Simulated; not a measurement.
Crystal: TlIO3.

```
Tl I O
1.0
     3.15079    1.81911    2.65543
    -3.15079    1.81911    2.65543
     0.00000   -3.63822    2.65543
Tl I O
1 1 3
Direct
  0.00875 0.00875 0.00875
  0.50187 0.50187 0.50187
  0.46190 0.46190 0.90329
  0.46190 0.90329 0.46190
  0.90329 0.46190 0.46190
```

The cell comes from a database or a generator and needn't be the stable form of this composition.

| Item | Value |
| --- | --- |
| Program | unnamed code |
| Task | relaxation of cell and atoms |
| Functional | PBEsol |
| Dispersion | D4 |
| Potentials or basis | built-in PAW |
| Cutoff | 420 eV (not typed: the program's choice for these potentials) |
| k mesh | 6 × 6 × 6 |
| Occupations | fermi-dirac, width 0.05 eV |
| Spin | no spin polarisation |

At the start: volume 18.26 Å³/atom.

Question: Where does the relaxation end?

Answer: It ends after 11 steps and the volume is 17.64 Å³/atom (-3.4 %); space group R3m (No. 160, to 0.05 Å).

Step by step:
```csv
step,energy change (eV),largest force (eV/Å),volume (Å³)
1,0.0000,0.6292,91.32
2,-0.0289,0.2827,87.83
3,-0.0358,0.2774,89.37
4,-0.0395,0.1155,89.01
5,-0.0424,0.0528,88.52
6,-0.0430,0.0723,88.47
7,-0.0441,0.0128,88.31
8,-0.0442,0.0033,88.29
9,-0.0371,0.0030,88.29
10,-0.0375,0.0034,88.19
11,-0.0372,0.0034,88.19
```

Final structure:
```yaml
crystal:
  lattice:
    - [3.12509, 1.80427, 2.60671]
    - [-3.12509, 1.80427, 2.60671]
    - [0.00000, -3.60855, 2.60671]
  atoms:
    - { symbol: Tl, position: [0.99690, 0.99690, 0.99690] }
    - { symbol: I, position: [0.50135, 0.50135, 0.50135] }
    - { symbol: O, position: [0.46385, 0.46385, 0.91175] }
    - { symbol: O, position: [0.46385, 0.91175, 0.46385] }
    - { symbol: O, position: [0.91175, 0.46385, 0.46385] }
```

Caveat: the plane-wave basis is chosen anew once the cell has moved, so the energies of steps on either side of that aren't comparable; the pressure holds a Pulay correction of +0.5 GPa for the finite cutoff; the PAW data sets come from PBE, with cores solved anew for the run's functional, which leaves a small shift of forces and pressure.

Timing: the PBEsol+D4 cell relaxation behind this (5 atoms in its input) took 55 s of wall time on 2 threads of Arm Neoverse V2, with a peak memory of 0.39 GiB. Launch command: `dft run input.yaml --threads 2 --pin off --max-ram 5632MiB --backend cpu --events-out ev --progress --plain --runs-dir out`. The host was shared, and the program was a development build.
